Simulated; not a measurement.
# Compressing Hf₂Al₃Ni: a fit and a missing row

Hf₂Al₃Ni, R-3m, a = 5.251 Å, c = 12.344 Å. The structure is a Materials Project entry; whether it is the stable form wasn't checked. The program: PBE, PAW, 420 eV, Γ-centred 12×12×12 mesh on 6 atoms, Gaussian smearing 0.10 eV; no spin polarisation. Shape and atoms are relaxed at each volume; pressure is positive in compression.

```tsv
V (Å³/atom)	P (GPa)
14.901	14.87
15.392	?
15.883	4.20
16.374	-0.03
16.866	-3.66
17.357	-6.78
```

Take V0 = 16.374 Å³/atom, count pressures from its P0 = -0.03 GPa, fit the third-order Birch–Murnaghan form to the other rows, and predict the missing pressure.

With the Eulerian strain f = ½[(V0/V)^(2/3) − 1] and y = (P − P0)/[3f(1 + 2f)^(5/2)], the form is the line y = B0 + 1.5 B0 (B0′ − 4) f. Rows (f, y): 0.03243, 130.9; 0.01025, 130.8; -0.00977, 130.1; -0.01906, 130.1. Means f = 0.003463, y = 130.48; Σ(Δf)² = 0.001568, ΣΔfΔy = 0.02793; the slope is their ratio. y = 130.4 + 17.81 f GPa, so B0 = 130.4 GPa and B0′ = 4 + 2 × (17.81)/(3 × 130.4) = 4.09. At V = 15.392, f = 0.02105, y = 130.77 and P = 9.13 GPa. The run gave 9.13 GPa, the same to the digits shown.

Spin polarisation was left out, and a magnetic state may lie lower. Spin–orbit coupling is left out, which can shift energies with elements as heavy as these.

Cost: 6 runs of about 14 core-minutes in all, on Arm Neoverse V2 (shared hosts).